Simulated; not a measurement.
BaGaSnH: levels along high-symmetry lines

```
Ba Ga Sn H
1.0
     4.59140    0.00000    0.00000
    -2.29570    3.97627    0.00000
     0.00000    0.00000    5.42570
Ba Ga Sn H
1 1 1 1
Direct
  0.33333 0.66667 0.00000
  0.00000 0.00000 0.58770
  0.66667 0.33333 0.45940
  0.00000 0.00000 0.90920
```

Atom numbers follow the list: Ba1, Ga2, Sn3, H4.

The cell comes from COD entry 4124025, which wasn't checked; take it as a given geometry.

No spin–orbit coupling, which matters for the heavy atoms here.

Computed with DFT, LDA, all-electron LAPW, scalar-relativistic.

Settings: a Γ-centred 6×6×5 k mesh, Fermi–Dirac smearing of 0.02 eV, basis error target 0.5 meV/atom, no spin polarisation.

Points in fractions of the reciprocal vectors of this cell: Γ (0, 0, 0), M (0.5, 0, 0), K (0.333, 0.333, 0), A (0, 0, 0.5), L (0.5, 0, 0.5), H (0.333, 0.333, 0.5). The path runs Γ–M–K–Γ–A–L–H–A–L. Energies are in eV from the Fermi level; (×n) counts levels within 4 meV of each other, which need not be degenerate by symmetry.

**Question.** Is there a gap?

**Answer.** None at this level of theory (metallic, semimetallic, or a small gap that the functional closes).

**Question.** List the levels between -20 and 3.5 eV at the symmetry points.

**Answer.** 
Γ: -14.98, -14.93 (×2), -14.90 (×2), -13.32, -13.06 (×2), -9.34, -4.69, -1.49, -0.60 (×2), 0.39, 2.91 (×2), 3.15, 3.41 (×2)
M: -14.98, -14.94, -14.92, -14.91, -14.90, -13.50, -13.22, -13.14, -7.45, -6.61, -3.26, -1.32, -0.91, 0.44, 1.35, 2.49, 2.73
K: -14.98, -14.94, -14.93, -14.91, -14.89, -13.41, -13.32, -13.20, -6.88, -6.84, -3.19, -2.96, -0.99, 0.61, 2.26, 3.16
A: -14.98, -14.93 (×2), -14.90 (×2), -13.47, -13.05 (×2), -8.71, -5.71, -0.32, -0.13, -0.09 (×2), 1.28 (×2), 2.27 (×2), 2.49
L: -14.98, -14.94, -14.93, -14.91, -14.90, -13.47, -13.30, -13.13, -7.75, -6.11, -3.69, -1.78, -1.30, 1.35, 2.74, 3.26
H: -14.97, -14.94, -14.92, -14.91, -14.89, -13.38, -13.28 (×2), -7.03, -6.96, -3.54, -2.41, -0.95, 2.37, 3.12, 3.16

The run behind this (4 atoms in its input) took 4.1 min (wall time) on one thread of Arm Neoverse V2, with a peak memory of 0.58 GiB. Launch command: `dft run input.yaml --threads 1 --pin off --max-ram 4096MiB --backend cpu --events-out ev --progress --plain --runs-dir out`. The host was shared, and the program was a development build.
